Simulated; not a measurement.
# CsCu₂I₃ in 7 trial structures

CsCu₂I₃ was placed in 7 structures, taken from a database of computed structures, borrowed from other compounds or built from prototypes, and relaxed with PBEsol and then r2SCAN+rVV10, symmetry kept. Energies are static, from a final single point; gaps are the least over its mesh and special points. Computed values for non-magnetic cells; some structures come from databases, others from prototypes and may be hypothetical.

```
                        start  ends in  volume (Å³/atom)  energy, r2SCAN+rVV10 (meV/atom)  gap, r2SCAN+rVV10 (eV)  shaken (PBEsol)
        YB2Ru3 type (No. 191)   P6/mmm             31.36                              337                   metal       not tested
database cell Cmcm (12 atoms)     Cmcm             33.88                                0                    2.35       not tested
       LaAl2Cu3 type (No. 65)     Cmmm             35.98                              419                   metal    falls 358 meV
        SrCu2O3 type (No. 65)     Cmmm             39.71                              261                    1.00       not tested
       CeAl2Cu3 type (No. 65)     Cmmm             36.02                              419                   metal    falls 358 meV
      MnCd2Te3 type (No. 156)     P3m1             35.58                              199                    0.95     falls 42 meV
       CaSm2S3 type (No. 164)    P-3m1             30.33                              259                    1.13    falls 226 meV
```
Energies count from the lowest cell; the last column tells what a randomly displaced small cell does when relaxed without symmetry, which tests only the distortions that fit it.

Of the symmetric cells the lowest is the one started from database cell Cmcm (12 atoms), which ends in Cmcm (No. 63), 199 meV an atom below the next (MnCd2Te3 type (No. 156)). Other structures, not tried here, could lie lower.

The start from LaAl2Cu3 type (No. 65) relaxes into the same structure as CeAl2Cu3 type (No. 65). The falls are PBEsol's, in meV an atom on the shaken cell's own mesh; a cell that falls isn't a minimum, and its place in the table may change once it distorts.

The cells in order of energy (the first three):
- database cell Cmcm (12 atoms): Cmcm, 33.88 Å³ an atom. Cs has 10 I at 3.85–4.28 Å; Cu has 1 Cu at 2.61 Å and 4 I at 2.63–2.64 Å; I has 4 Cu at 2.64 Å and 2 Cs at 4.10 Å; I has 2 Cu at 2.63 Å and 4 Cs at 3.85–4.28 Å.
- MnCd2Te3 type (No. 156): P3m1, 35.58 Å³ an atom. Cs has 4 I at 3.53–3.70 Å; Cu has 4 I at 2.58–2.65 Å; Cu has 4 I at 2.60–2.63 Å; I has 4 Cu at 2.58–2.63 Å; I has 1 Cu at 2.60 Å and 3 Cs at 3.53 Å; I has 3 Cu at 2.65 Å and 1 Cs at 3.70 Å.
- CaSm2S3 type (No. 164): P-3m1, 30.33 Å³ an atom. Cs has 6 I at 3.70 Å; Cu has 6 I at 2.84–2.94 Å; I has 3 Cu at 2.84 Å and 3 Cs at 3.70 Å; I has 6 Cu at 2.94 Å.

The lowest symmetric cell:
```xyz
12
Lattice="5.0530 -6.5429 0.0000 5.0530 6.5429 0.0000 0.0000 0.0000 6.1492" Properties=species:S:1:pos:R:3 pbc="T T T"
Cs    5.0530   -2.1272    1.5373
Cs    5.0530    2.1272    4.6119
Cu    1.3070    0.0000    3.0746
Cu    8.7991    0.0000    0.0000
Cu    8.7991    0.0000    3.0746
Cu    1.3070    0.0000    0.0000
I     5.0530    4.8424    1.5373
I     5.0530   -4.8424    4.6119
I     7.2947   -1.5132    4.6119
I     2.8113    1.5132    1.5373
I     7.2947    1.5132    1.5373
I     2.8113   -1.5132    4.6119
```

No spin-orbit coupling is included; it can move band edges with weight on the heavy atoms by tenths of an eV.

Wall times with 6 to 12 atoms in the input: r2SCAN+rVV10 single point (7 runs), 44 s to 2.7 min each; PBEsol relaxation (11 runs), 90 s to 17 min each; r2SCAN+rVV10 relaxation (7 runs), 1.8 to 9.7 min each. They ran on 2 to 4 threads of various AMD EPYC, Arm Neoverse and Intel Xeon processors. Launch command of the longest: `dft run input.yaml --threads 2 --pin off --max-ram 2211MiB --backend cpu --events-out ev --progress --plain --runs-dir out`. This isn't a like-for-like benchmark. The hosts were shared with other jobs. The program was a development build.
